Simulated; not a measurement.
# YTiGe under pressure: fit and missing row

YTiGe, I4/mmm, a = 3.990 Å, c = 15.307 Å. The structure is a COD entry; whether it is the stable form wasn't checked. The program: PBEsol, PAW, 420 eV, Γ-centred 12×12×12 mesh on 6 atoms, Gaussian smearing 0.10 eV; no spin polarisation. Cell and atoms are relaxed at each pressure, and no other structure is tried, so the rows at high pressure may lie past a change of phase.

| V (Å³/atom) | P (GPa) |
| --- | --- |
| 16.801 | 25.00 |
| 18.248 | 12.00 |
| ? | 3.94 |
| 20.094 | 0.98 |
| 20.311 | 0.00 |
| 20.541 | -0.99 |

**Question.** Take V0 = 20.311 Å³/atom, fit the third-order Birch–Murnaghan form to the other rows, and predict the missing volume.

**Answer.** With the Eulerian strain f = ½[(V0/V)^(2/3) − 1] and y = P/[3f(1 + 2f)^(5/2)], the form is the line y = B0 + 1.5 B0 (B0′ − 4) f. Rows (f, y): 0.06741, 90.1; 0.03701, 90.4; 0.00359, 89.4; -0.00374, 89.9. Means f = 0.02607, y = 89.950; Σ(Δf)² = 0.003223, ΣΔfΔy = 0.02498; the slope is their ratio. y = 89.75 + 7.751 f GPa, so B0 = 89.8 GPa and B0′ = 4 + 2 × (7.751)/(3 × 89.75) = 4.06. P = 3.94 GPa is met at f = 0.01366 (y = 89.86), so V = V0 (1 + 2f)^(−3/2) = 19.506 Å³/atom. The run gave 19.509 Å³/atom, so the fit is 0.003 Å³/atom too low, within the rms miss on the fitted rows (0.004 Å³/atom).

The mesh isn't the same in all rows (12×12×12, 14×14×14).

Time and hardware: 6 of the runs behind this (inputs of 6 atoms) took 3.1 to 6.1 min of wall time each (median 3.4 min), on one thread of Arm Neoverse V2. Among them: PBEsol cell relaxation, 3.8 min. Launch command: `dft run input.yaml --threads 1 --pin off --max-ram 2560MiB --backend cpu --events-out ev --progress --plain --runs-dir out`. The hosts were shared, and the program was a development build.
